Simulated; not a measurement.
**CdF2: a single-point run**

The task is a single-point run on CdF2. The structure is shown as the input types it.

Computed with an electronic-structure code (density functional or hybrid calculation with the settings of its input, plane waves (as first typed), unless a step's input says otherwise).

5 further runs of the same task are left out: 1 for a known fault of the program, 4 that didn't finish.

### 1 The system as given

The structure is cubic, space group Fm-3m (No. 225). Conventional cell: a = 5.365 Å, b = 5.365 Å, c = 5.365 Å, α = 90.00°, β = 90.00°, γ = 90.00°. Around Cd (site symmetry m-3m) lie 8 F at 2.32 Å. F (site symmetry -43m) has 4 Cd at 2.32 Å as nearest neighbours.

Coordinates:

```
CELL_PARAMETERS angstrom
0.00000 2.68258 2.68258
2.68258 0.00000 2.68258
2.68258 2.68258 0.00000
ATOMIC_POSITIONS crystal
Cd 0.00000 0.00000 0.00000
F 0.25000 0.25000 0.25000
F 0.75000 0.75000 0.75000
```

### 2 Running it

input.yaml reads:

```yaml
crystal:
  lattice:
    - [0.0, 2.682580999, 2.682580999]
    - [2.682580999, 0.0, 2.682580999]
    - [2.682580999, 2.682580999, 0.0]
  atoms:
    - { symbol: Cd, position: [0.0, 0.0, 0.0] }
    - { symbol: F, position: [0.25, 0.25, 0.25] }
    - { symbol: F, position: [0.75, 0.75, 0.75] }
kpoints:
  mp_grid: { grid: [6, 6, 6] }
hamiltonian:
  xc: pbesol
scf:
  occupations: { method: fixed }
  n_extra_bands: 4
  max_iter: 89
output:
  forces: true
  stress: true
  eigenvalues: true
basis:
  ecutwfc: 80
```

Run with:

```bash
> dft run input.yaml --threads 4 --pin off --max-ram 3686MiB --backend cpu --events-out ev --progress --plain --runs-dir out
```

What happens when this is run?

The run converged and reported no error, with warnings (band overlap at count, cutoff below recommended, metallic iterate). It gives a pressure of -249 GPa, which is large.

The suspect setting: basis.ecutwfc is 80. The basis cutoff is far too low: the plane waves can't represent the orbitals near the cores. The potentials' recommended cutoff is 420 eV.

Run again and compare: delete basis.ecutwfc (the default then holds).

Of two timed runs behind this (inputs of 3 atoms), the shorter took 0.55 s of wall time and the longer 0.76 s, on 4 threads (processor not recorded). For example: PBEsol single point, 0.76 s. The program was a development build.
